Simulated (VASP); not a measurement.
Set up this calculation in VASP 6.6.1, as the native input.

```
Task                   : single point
Functional             : LDA
Potentials or basis    : VASP PAW LDA potentials, release 64 (Ni, H)
Cutoff                 : 520 eV
k mesh                 : 20 × 20 × 20
Occupations            : gaussian, width 0.1 eV
Spin                   : no spin polarisation
Dipole correction      : no
Further INCAR settings : ALGO = Normal; EDIFF = 1e-06; NBANDS = 12
```

The structure of NiH lies in POSCAR:

```
NiH
1.0
    0.0000000000      1.8174291638      1.8174291638
    1.8174291638      0.0000000000      1.8174291638
    1.8174291638      1.8174291638      0.0000000000
Ni H
1 1
Direct
    0.0000000000      0.0000000000      0.0000000000
    0.5000000000      0.5000000000      0.5000000000
```

The cell comes from a database or a generator and needn't be the stable form of this composition.

The cell isn't the ideal one: relaxed again under DFT LDA, scalar-relativistic, plane waves, PAW.

These files were run (other wordings do the same):

INCAR

```
SYSTEM = NiH
ALGO     = Normal         ! electronic algorithm
EDIFF    = 1E-6           ! SCF threshold, eV
ENCUT    = 520            ! plane-wave cutoff, eV
GGA      = CA             ! functional
ISIF     = 2              ! what is computed and relaxed
ISMEAR   = 0              ! smearing method
LASPH    = .True.         ! aspherical terms in the spheres
LCHARG   = .False.        ! write CHGCAR
LREAL    = .False.        ! projectors in reciprocal space
LWAVE    = .False.        ! write WAVECAR
NBANDS   = 12             ! bands
NELM     = 100            ! most SCF steps
PREC     = Accurate       ! precision mode
SIGMA    = 0.1            ! smearing width, eV
```

KPOINTS

```
k-points
0
Gamma
  20 20 20
  0 0 0
```

Potentials or basis: VASP PAW LDA potentials, release 64 (Ni, H).

Run with:

```bash
$ cat potpaw_LDA.64/Ni/POTCAR potpaw_LDA.64/H/POTCAR > POTCAR
$ mpirun -np 1 vasp_std > vasp.out
```

It gave:

| Property | Result |
| --- | --- |
| Pressure | 0.2 GPa |
| Band gap on the k mesh | none (metal or under the smearing width) |

It took 12 s on 1 thread of Intel(R) Xeon(R) 6975P-C (Granite Rapids), with other jobs on the host, peak memory 0.15 GiB.
